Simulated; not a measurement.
# YCl (R-3m): reference runs

Reference runs on YCl: the cell as given and a disturbed copy.

Program: an electronic-structure code. These are calculated values, not measurements. Logs are shortened: lines on timing, memory, paths and dates and some standing lists are left out, and cuts for length are marked.

## 1. The crystal as given

Symmetry: R-3m, No. 166, trigonal system. The conventional cell has a = 3.752 Å, b = 3.752 Å, c = 27.525 Å, α = 90.00°, β = 90.00°, γ = 120.00°. Around Y (site symmetry 3m) lie 3 Cl at 2.75 Å. Cl (site symmetry 3m) has 3 Y at 2.75 Å as nearest neighbours.

## 2. Single point, PBEsol

input.yaml reads:

```yaml
crystal:
  lattice:
    - [1.87615, 1.0831957075, 9.175]
    - [-1.87615, 1.0831957075, 9.175]
    - [0.0, -2.1663914151, 9.175]
  atoms:
    - { symbol: "Y", position: [0.78317, 0.78317, 0.78317] }
    - { symbol: "Y", position: [0.21683, 0.21683, 0.21683] }
    - { symbol: Cl, position: [0.6117, 0.6117, 0.6117] }
    - { symbol: Cl, position: [0.3883, 0.3883, 0.3883] }
hamiltonian:
  xc: pbesol
  pseudopotentials: { kind: paw }
kpoints:
  mp_grid: { grid: [8, 8, 8] }
scf:
  occupations: { method: fermi_dirac, width: 0.05 }
output:
  forces: true
  stress: true
  eigenvalues: true
```

Potentials or basis: built-in PAW.

Launch:

```bash
> dft run input.yaml --threads 2 --pin off --max-ram 5632MiB --backend cpu --events-out ev --progress --plain --runs-dir out
```

Standard output:

```text
Warning: RAYON_NUM_THREADS=2 ignored (pool sized by the plan → 2); use --threads N
basis.fft_grid_basis auto: the FFT boxes are laid along the combinations [[1, 0, -1], [0, 1, -1], [0, 0, 1]] of the cell's own vectors, 3.752, 3.752 and 9.427 Å long. The dense box has 27×27×64 points. Along the cell's own vectors, as sized, it would have 64×64×64, 5.62 times as many. Of the 12 symmetry operations that the crystal satisfies within crystal.symmetry.tolerance (time reversal apart; of a slab, those that keep its plane) the dense box along the cell's own vectors carries 12, and the one as laid loses 8 of those. basis.fft_grid_basis: typed keeps the cell's own vectors: state it where this run's energies or levels are differenced outside the engine with another run's, or held beside a run that keeps those vectors.
Engine: dft, aarch64-unknown-linux-gnu
Pseudopotentials: kind: paw
Pseudopotential: Y, paw, valence charge 11, recommended cutoff 420 eV (normal), Y.paw
Pseudopotential: Cl, paw, valence charge 7, recommended cutoff 420 eV (normal), Cl.paw
Functional definition: PBEsol
  exchange = pbesol_x
  correlation = pbesol_c
Crystal: 4 atoms, lattice volume = 111.875 Å³
Basis set: ecut = 420 eV, 2197 PW (Γ), FFT grids on a1−a3, a2−a3, a3, exchange–correlation on 54×54×128 points (8 copies of the dense FFT grid, shifted against one another)
Bands: 22, of which v1, the nominal top of the filled ones, is band 18 counted from 1 (17 counted from 0)
Symmetry: 12 space group operations
Space group: R-3m (ITA 166), of the structure as read, at distance tolerance 4.8e-5 Å
k-points: 65 of 512
Non-local potential: Y, projectors of the file, l = 0: 3, l = 1: 2, l = 2: 2, l = 3: 1
Non-local potential: Cl, projectors of the file, l = 0: 2, l = 1: 2, l = 2: 2
PAW form: soft (Blöchl's): semilocal exchange-correlation on the pseudo side does not see the compensation charge
PAW frozen core: Y, regenerated for the run's functional, and the local potential with it (the file was generated under x = pbe(κ = 0.804, μ = 0.2195149727645171), c = pbe(β = 0.06672455060314922))
PAW frozen core: Cl, regenerated for the run's functional, and the local potential with it (the file was generated under x = pbe(κ = 0.804, μ = 0.2195149727645171), c = pbe(β = 0.06672455060314922))
PAW one-centre angular grid: Y, 590 points (default); XC on 64 Gauss nodes
PAW one-centre angular grid: Cl, 110 points (default); XC on 64 Gauss nodes
Initial density: superposition of atomic densities (neutral atoms: chi_scale 0, normalization atom), corrected by the library's trained network
Initial wavefunctions: pseudopotential atomic-orbital guess
Functional: x = pbesol(κ = 0.804, μ = 0.12345679012345678), c = pbesol(β = 0.046)
SCF iter   1: F=—  HF=-9717.696023 eV  |F-HF|=—  |Δ(HF+E_count)|=         —  Δρ=3.76e-3  dr2=1.93e-2  ethr=1.77e-3  ⟨swp⟩=6.0  Hψ=6389  notcnv=0
preconditioner: auto → LDOS  [metal: Δε(μ)=0.001 eV  Ē_g=5.629 eV  σ=0.050 eV  W_gap=0.01  n_scr=30 (ndim 8)  ℏωp=14.0 eV  f_vac=0.037  D(μ)=9.93/eV (n_scr^D=130)  β→1.0]
SCF iter   2: F=—  HF=-9717.693784 eV  |F-HF|=—  |Δ(HF+E_count)|=   2.24e-3  Δρ=1.46e-3  dr2=1.99e-3  ethr=5.36e-5  ⟨swp⟩=2.0  Hψ=2846  notcnv=0
SCF iter   3: F=—  HF=-9717.693621 eV  |F-HF|=—  |Δ(HF+E_count)|=   1.64e-4  Δρ=3.76e-4  dr2=2.31e-4  ethr=5.53e-6  ⟨swp⟩=2.5  Hψ=2395  notcnv=0
SCF iter   4: F=—  HF=-9717.693579 eV  |F-HF|=—  |Δ(HF+E_count)|=   4.21e-5  Δρ=1.16e-4  dr2=2.12e-5  ethr=6.42e-7  ⟨swp⟩=2.0  Hψ=2353  notcnv=0
SCF iter   5: F=—  HF=-9717.693579 eV  |F-HF|=—  |Δ(HF+E_count)|=   6.18e-7  Δρ=2.75e-5  dr2=1.35e-6  ethr=5.88e-8  ⟨swp⟩=2.9  Hψ=2755  notcnv=0
SCF iter   6: F=—  HF=-9717.693579 eV  |F-HF|=—  |Δ(HF+E_count)|=   1.82e-8  Δρ=1.00e-5  dr2=4.31e-7  ethr=3.74e-9  ⟨swp⟩=2.0  Hψ=1898  notcnv=0
SCF iter   7: F=—  HF=-9717.693579 eV  |F-HF|=—  |Δ(HF+E_count)|=   3.32e-8  Δρ=5.82e-6  dr2=1.25e-7  ethr=1.20e-9  ⟨swp⟩=2.0  Hψ=1870  notcnv=0
SCF iter   8: F=-9717.693579 eV  HF=-9717.693579 eV  |F-HF|=1.33e-8  |Δ(HF+E_count)|=   2.56e-8  Δρ=2.22e-6  dr2=1.76e-8  ethr=2.78e-10  ⟨swp⟩=4.1  Hψ=4800  notcnv=0
SCF 1 converged in 8 iterations: F = -9717.693579 eV  dr2 = 1.76e-8
SCF converged after 8 iterations
Free energy (F): -9717.693579 eV
Harris-Foulkes:  -9717.693579 eV  (|F-HF|=1.33e-8)
Internal energy: -9717.618538 eV  (E = F + TS)
E sigma→0 (E₀):  -9717.656059 eV
Entropy (-TS):   -0.075041 eV (-18.760 meV/atom)
Fermi energy:    7.441885 eV
--- Per-component energies (eV) ---
  E_band       = -302.770651
  E_kinetic    = 931.717836
  E_local      = -1930.374778  (includes V_loc(G=0)·N_el)
  E_nonlocal   = 160.468865
  E_hartree    = 639.068613
  E_xc         = -555.364004
  E_vxc        = -639.061125  (∫ρ·V_xc dr)
  E_paw        = -6830.354394  (= ΣΔE_a)
  E_vpaw       = -103.656986  (= ΣTr[D̂ρ^β])
  E_aug_tail   = 0.000193  (compensation charges beyond the density's cutoff)
  E_ewald      = -2133.235279
  E_core_change = 0.454410  (= ΣΔE_core)
  E_smearing   = -0.075041  (= −TS)
  E_closure    = 0.000000  (closes the sum)
  Σ components = -9717.693579   (vs F -9717.693579, Δ=0.00e0)
--- Forces (eV/Å), atoms counted from 1 ---
  atom   1  Y      0.00000000     0.00000000    -0.14648297
  atom   2  Y      0.00000000    -0.00000000     0.14648297
  atom   3  Cl     0.00000000     0.00000000    -0.03639146
  atom   4  Cl     0.00000000    -0.00000000     0.03639146
  max |Σ_I F_I| component: 6.94e-18 eV/Å
--- Stress (GPa, compression-positive) ---
       -1.311174       0.000000       0.000000
        0.000000      -1.311174      -0.000000
        0.000000      -0.000000       0.751492
  P = ⅓ Tr σ = -0.6236 GPa (-6.236 kbar)
--- Band table (eV; the first three rows and the last of 65) ---
  k-point 0: bands = ["-35.2773", "-35.2368", "-15.5067", "-15.2125", "-15.1771", "-15.1771", "-15.1226", "-15.1226", "-9.1621", "-8.9598", "1.5041", "2.5168", "3.1538", "3.1538", "3.2703", "3.2703", "5.3942", "7.4960", "9.1712", "9.1712", "9.4352", "9.7265"]
  k-point 1: bands = ["-35.2721", "-35.2344", "-15.4841", "-15.2788", "-15.1909", "-15.1805", "-15.1528", "-15.1303", "-9.1170", "-8.9340", "1.6432", "2.5727", "2.8855", "2.9327", "3.1032", "3.2383", "5.6553", "7.4260", "8.7082", "9.2576", "9.4834", "9.8173"]
  k-point 2: bands = ["-35.2591", "-35.2289", "-15.4384", "-15.3911", "-15.2978", "-15.2229", "-15.1499", "-15.1491", "-9.0093", "-8.8742", "1.8983", "2.2647", "2.3960", "2.7495", "2.9907", "3.1464", "6.0820", "7.3468", "7.9953", "9.1473", "9.5302", "10.2188"]
  k-point 64: bands = ["-35.2773", "-35.2368", "-15.5054", "-15.2140", "-15.1771", "-15.1771", "-15.1226", "-15.1226", "-9.1390", "-8.9836", "1.6810", "2.2260", "3.1814", "3.1814", "3.2416", "3.2416", "5.7818", "7.1898", "9.1336", "9.1336", "9.3203", "9.7808"]
```

Run time: 3.8 s. Hardware: 2 threads of Arm Neoverse V2, shared host; peak memory 0.44 GiB.

Results:

| Quantity | Value |
| --- | --- |
| Free energy | -9717.6936 eV |
| Pressure | -0.6 GPa |
| Largest force | 0.146 eV/Å |
| Band gap on the k mesh | none (metal or under the smearing width) |

Forces in eV/Å, atoms in the order of the input:
```
Y    0.000  0.000 -0.146
Y    0.000  0.000  0.146
Cl   0.000  0.000 -0.036
Cl   0.000  0.000  0.036
```

Caveat: the PAW data sets come from PBE, with cores solved anew for the run's functional, which leaves a small shift of forces and pressure.

## 3. Single point, PBEsol (atoms moved at random, drawn with an rms of 0.05 Å)

input.yaml reads:

```yaml
crystal:
  lattice:
    - [1.87615, 1.0831957075, 9.175]
    - [-1.87615, 1.0831957075, 9.175]
    - [0.0, -2.1663914151, 9.175]
  atoms:
    - { symbol: "Y", position: [0.782344, 0.790485, 0.774638] }
    - { symbol: "Y", position: [0.215939, 0.207623, 0.226015] }
    - { symbol: Cl, position: [0.599248, 0.613942, 0.625909] }
    - { symbol: Cl, position: [0.380841, 0.404504, 0.378574] }
hamiltonian:
  xc: pbesol
  pseudopotentials: { kind: paw }
kpoints:
  mp_grid: { grid: [8, 8, 8] }
scf:
  occupations: { method: fermi_dirac, width: 0.05 }
output:
  forces: true
  stress: true
  eigenvalues: true
```

Potentials or basis: built-in PAW.

Launch:

```bash
> dft run input.yaml --threads 2 --pin off --max-ram 5632MiB --backend cpu --events-out ev --progress --plain --runs-dir out
```

Run time: 23 s. Hardware: 2 threads of Arm Neoverse V2, shared host; peak memory 0.72 GiB.

The run converged. Its results:

```yaml
Free_energy: -9717.6839 eV
Pressure: -1.0 GPa
Largest_force: 0.340 eV/Å
Band_gap_on_the_k_mesh: none (metal or under the smearing width)
```

Forces in eV/Å, atoms in the order of the input:
```
Y   -0.032 -0.030 -0.051
Y   -0.079  0.024  0.330
Cl   0.060  0.019 -0.270
Cl   0.051 -0.012 -0.009
```

Stress tensor (GPa, compression positive):
```
-1.77  0.06 -0.04
 0.06 -1.41  0.18
-0.04  0.18  0.24
```

Levels at points of the mesh, in eV from the Fermi level:
| k point | band 16 | band 17 | band 18 | band 19 | band 20 | band 21 |
| --- | --- | --- | --- | --- | --- | --- |
| (0.00, 0.00, 0.00) | -4.02 | -2.07 | 0.03 | 1.73 | 1.74 | 1.95 |
| (0.00, 0.00, -0.50) | -4.33 | -0.50 | -0.29 | -0.01 | 1.04 | 2.49 |
| (0.00, -0.50, 0.00) | -4.32 | -0.53 | -0.27 | -0.04 | 1.11 | 2.46 |
| (0.00, -0.50, -0.50) | -4.32 | -0.64 | -0.15 | -0.08 | 1.19 | 2.44 |
| (-0.50, 0.00, 0.00) | -4.35 | -0.51 | -0.27 | -0.02 | 1.07 | 2.49 |
| (-0.50, 0.00, -0.50) | -4.30 | -0.66 | -0.16 | -0.09 | 1.22 | 2.41 |
| (-0.50, -0.50, 0.00) | -4.31 | -0.64 | -0.17 | -0.06 | 1.15 | 2.44 |
| (-0.50, -0.50, -0.50) | -4.03 | -1.67 | -0.28 | 1.69 | 1.70 | 1.84 |

Caveat: the PAW data sets come from PBE, with cores solved anew for the run's functional, which leaves a small shift of forces and pressure.
